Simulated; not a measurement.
# Bi2Pd

The computed numbers are results of PBE, scalar-relativistic (no spin polarisation) in a plane-wave PAW code at 420 eV, Γ-centred 14×14×14 mesh, 0.05 eV Gaussian smearing. The datasets are the program's generated set soft_2.

```yaml
crystal:
  lattice:
    - [-1.70845, 1.70845, 6.54346]
    - [1.70845, -1.70845, 6.54346]
    - [1.70845, 1.70845, -6.54346]
  atoms:
    - { symbol: Bi, position: [0.36427, 0.36427, 0.00000] }
    - { symbol: Bi, position: [0.63573, 0.63573, 0.00000] }
    - { symbol: Pd, position: [0.00000, 0.00000, 0.00000] }
```

The chain of runs began from a cell as deposited in COD, expanded in volume.

The cell is relaxed to zero pressure at this level.

The cell has space group I4/mmm (read at 0.01 Å). In it the stress is 0.02, 0.02, -0.03, 0.00, 0.00, 0.00 GPa and the largest force component 0.003 eV/Å. Each change below starts from this cell, without further relaxation. Stress is in GPa, positive in compression, in the order xx, yy, zz, yz, xz, xy; energies are counted from the cell above and are free energies with the smearing's entropy, which match forces and stress in a metal.

What happens when atom 1 (Bi) is moved by 0.20 Å along y?

The energy changes by 20.2 meV per cell, and the force on it along the shift is -0.206 eV/Å (−F/u = 1.03 eV/Å²). Stress: 0.43, 0.19, 0.34, 0.73, 0.00, 0.00.
```tsv
atom	Fx (eV/Å)	Fy	Fz
Bi1	0.000	-0.206	-0.082
Bi2	0.000	0.017	-0.005
Pd3	0.000	0.190	0.087
```
In a harmonic crystal the energy would rise by −½F·u = ½ × 1.03 × 0.20² eV = 20.6 meV, which matches.

What happens when atom 3 (Pd) is moved by 0.12 Å along y?

The energy changes by 13.3 meV per cell, and the force on it along the shift is -0.224 eV/Å (−F/u = 1.87 eV/Å²). Stress: 0.31, 0.10, 0.23, 0.00, 0.00, 0.00.
| atom | Fx (eV/Å) | Fy | Fz |
| --- | --- | --- | --- |
| Bi1 | 0.000 | 0.112 | -0.029 |
| Bi2 | 0.000 | 0.112 | 0.029 |
| Pd3 | 0.000 | -0.224 | 0.000 |
In a harmonic crystal the energy would rise by −½F·u = ½ × 1.87 × 0.12² eV = 13.5 meV, which matches.

What stress follows from an engineering strain of -2 % in xz, atoms carried along?

0.06, 0.06, -0.01, 0.00, 0.48, 0.00 GPa; the energy changes by 2.3 meV per cell.
```
atom  Fx (eV/Å)     Fy      Fz
 Bi1     -0.034  0.000   0.001
 Bi2      0.034  0.000  -0.001
 Pd3      0.000  0.000   0.000
```
The change of the stress over the strain gives a clamped-atom stiffness of about 24 GPa for this component.
In a harmonic crystal the energy would rise by V(½Cε² − σ₀ε), with σ₀ the stress of the unstrained cell, = 2.3 meV, which matches.

What stress follows from an engineering strain of -1 % in xz, atoms carried along?

0.03, 0.03, -0.03, 0.00, 0.24, 0.00 GPa; the energy changes by 0.6 meV per cell.
| atom | Fx (eV/Å) | Fy | Fz |
| --- | --- | --- | --- |
| Bi1 | -0.017 | 0.000 | 0.002 |
| Bi2 | 0.017 | 0.000 | -0.002 |
| Pd3 | 0.000 | 0.000 | 0.000 |
The change of the stress over the strain gives a clamped-atom stiffness of about 24 GPa for this component.

All atoms and the cell are disturbed at random:
```xyz
3
Lattice="-1.7194 1.6724 6.5632 1.6716 -1.7496 6.5708 1.7425 1.7727 -6.5833" Properties=species:S:1:pos:R:3 pbc="T T T"
Bi   -0.0451   -0.0192    4.7767
Bi   -0.0160   -0.0447    8.3319
Pd    0.0133   -0.0133    0.0254
```
Give the energy change, the stress and the forces.

6.5 meV per cell; stress -0.48, -0.83, -0.62, 0.26, 0.01, -0.25 GPa.
| atom | Fx (eV/Å) | Fy | Fz |
| --- | --- | --- | --- |
| Bi1 | 0.026 | -0.037 | 0.080 |
| Bi2 | 0.010 | 0.005 | 0.020 |
| Pd3 | -0.036 | 0.032 | -0.100 |

All atoms and the cell are disturbed at random:
```xyz
3
Lattice="-1.6133 1.6839 6.5810 1.8073 -1.7345 6.6448 1.6162 1.7374 -6.5942" Properties=species:S:1:pos:R:3 pbc="T T T"
Bi    0.0633   -0.0087    4.8195
Bi    0.0994   -0.0346    8.3338
Pd    0.0314   -0.0073    0.0725
```
Give the energy change, the stress and the forces.

27.3 meV per cell; stress 0.20, 0.26, 0.18, 0.20, -0.46, -0.07 GPa.
| atom | Fx (eV/Å) | Fy | Fz |
| --- | --- | --- | --- |
| Bi1 | 0.058 | -0.022 | 0.005 |
| Bi2 | -0.004 | 0.016 | 0.303 |
| Pd3 | -0.054 | 0.005 | -0.308 |

Spin–orbit coupling, which matters for such heavy elements, is left out. The relaxed cell is 4 % larger in volume than the cell of this structure in the Crystallography Open Database (24.46 Å³/atom, 1957).

Sideways displacement is resisted mainly by coupling between Pd and Bi. When one Bi sublattice moves, nearly all the balancing force falls on Pd and only 0.017 eV/Å on the other Bi. Pd is held more stiffly than Bi, 1.87 against 1.03 eV/Å², because it sits between two Bi layers and is bonded to both, whereas each Bi layer faces Pd on one side only. This fits Pd d–Bi p bonding within Bi–Pd–Bi slabs and weaker Bi–Bi contact between them, although the small Bi–Bi response sums paths within and across the slabs and could hide some cancellation.

The forces along z after an in-plane shift are an anharmonic effect: they grow roughly with the square of the displacement and push Bi and Pd apart, as expected when some Pd–Bi contacts are compressed. Under shear the two Bi sublattices feel opposite forces, so letting them relax would lower the stiffness below 24 GPa. Because every periodic image moves together, these displacements don't test stability against distortions that enlarge the cell.

Cost: 7 timed runs behind this (PBE single point; inputs of 3 atoms) took 18 to 57 s of wall time each (median 44 s), on 4 threads of Arm Neoverse V2. Launch command: `dft run input.yaml --threads 4 --pin off --max-ram 7168MiB --backend cpu --events-out ev --progress --plain --runs-dir out`. The hosts were shared, so the times are rough. The program was a development build.
